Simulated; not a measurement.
Runs of the program on NaBi. The structure is tetragonal, space group P4/mmm (No. 123). Conventional cell: a = 3.405 Å, b = 3.405 Å, c = 4.867 Å, α = 90.00°, β = 90.00°, γ = 90.00°. Bi (site symmetry 4/mmm) is surrounded by 4 Bi at 3.41 Å and 8 Na at 3.42 Å. Na (site symmetry 4/mmm) has 4 Na at 3.41 Å and 8 Bi at 3.42 Å as nearest neighbours. The cell is a database's computed one.

```csv
task,level,spin,cell,k mesh,cutoff (eV),points for each segment of the path,gap on the mesh (eV),pressure (GPa),relaxed volume (Å³/atom)
relaxation of cell and atoms,revPBE+D3(BJ),off,relaxed,8 × 8 × 6,420,-,none,0.0,(b)
band structure,PBEsol,"SOC, no magnetisation",as given,6 × 6 × 5,420,14,none,0.2,-
relaxation of cell and atoms,PBEsol+D4,off,relaxed,8 × 8 × 6,420,-,none,0.0,(a)
band structure,r2SCAN,"SOC, no magnetisation",as given,6 × 6 × 5,500,14,none,0.6,-
relaxation of cell and atoms,BLYP,off,relaxed,8 × 8 × 6,420,-,-,0.0,30.57
```

Alike in all rows: potentials or basis built-in PAW; smearing fermi-dirac 0.05 eV.

Task: Estimate the missing entries.

Result: (a) 27.04; (b) 26.55.

Caveats: the PAW data sets come from PBE, with cores solved anew for the run's functional, which leaves a small shift of forces and pressure; the plane-wave basis is chosen anew once the cell has moved, so the energies of steps on either side of that aren't comparable (some runs); spin-orbit coupling is left out, which moves the levels of the heavy elements (some runs); pairwise dispersion overbinds metals, which lowers pressure and volume (some runs).

A k mesh can miss the band edges, and rows without SOC leave out spin-orbit coupling on Bi.

A gap of «none» marks a metal or a gap under the smearing width.

Runs at the PBE level aren't shown here.

Wall time of the runs with 2 atoms in the input: PBEsol+D4 cell relaxation, 11 s; BLYP cell relaxation, 12 s; revPBE+D3(BJ) cell relaxation, 12 s; PBEsol band structure with spin-orbit coupling, 32 s; r2SCAN band structure with spin-orbit coupling, 67 s. They ran on 2 threads of Intel Xeon at 2.5 GHz (Skylake/Cascade Lake). This isn't a like-for-like benchmark. The hosts were shared, so the times are rough. The program was a development build.
